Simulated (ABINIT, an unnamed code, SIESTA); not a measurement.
SiS2: the functional in 3 programs

```
S Si
1.0
    -2.78200    4.77250    2.77600
     2.78200   -4.77250    2.77600
     2.78200    4.77250   -2.77600
S Si
4 2
Cartesian
  1.1618 -1.1282 2.7760
  1.6202 5.9007 0.0000
  1.6202 3.6443 2.7760
  1.1618 1.1282 0.0000
  0.0000 0.0000 1.3880
  0.0000 0.0000 4.1640
```

Kept alike: task band structure; k mesh 7 × 7 × 7; occupations fermi-dirac, width 0.05 eV; no spin polarisation. The mesh is that of the run's cell of 6 atoms. No spin-orbit coupling.

- A: ABINIT; JTH PAW LDA v2.0 (LDA); JTH PAW PBE v2.0 (PBE, PBEsol), cutoff 544 eV
- B: unnamed code, all-electron LAPW, scalar-relativistic
- C: SIESTA; files PseudoDojo sr-lda-0.4.1-standard, DZP (energy shift 0.003 Ry) (LDA); files PseudoDojo sr-pbe-0.4.1-standard, DZP (energy shift 0.003 Ry) (PBE); files PseudoDojo sr-pbesol-0.4.1-standard, DZP (energy shift 0.003 Ry) (PBEsol), atomic orbitals

```csv
functional,A: pressure (GPa),B: pressure (GPa),C: pressure (GPa)
LDA,-1.00,-0.90,0.45
PBE,2.15,2.40,3.85
PBEsol,0.60,0.75,2.25
```

Pressure is positive in compression; plane-wave values hold the error of the finite cutoff. Values on potentials made for another functional: A at PBEsol.

Task: How large is the effect of the functional, and do the programs agree on it?

Result: From LDA to PBE the pressure moves by +3.15 in A, +3.30 in B, +3.40 in C (GPa). Row by row the programs differ by 1.45 to 1.70, and over this span the shifts, as printed, agree within about 7 %. Shifts from LDA: PBE +3.15, +3.30, +3.40; PBEsol +1.60, +1.65, +1.80; the programs' shifts differ by up to 0.25.

Time and hardware: timed runs behind this (inputs of 6 atoms), on various Arm Neoverse and Intel Xeon processors. Among them: PBE band structure in the unnamed code, 77 s on 4 threads; PBEsol band structure in the unnamed code, 96 s on 4 threads. The hosts were shared, so the times are rough. The unnamed code was a development build.
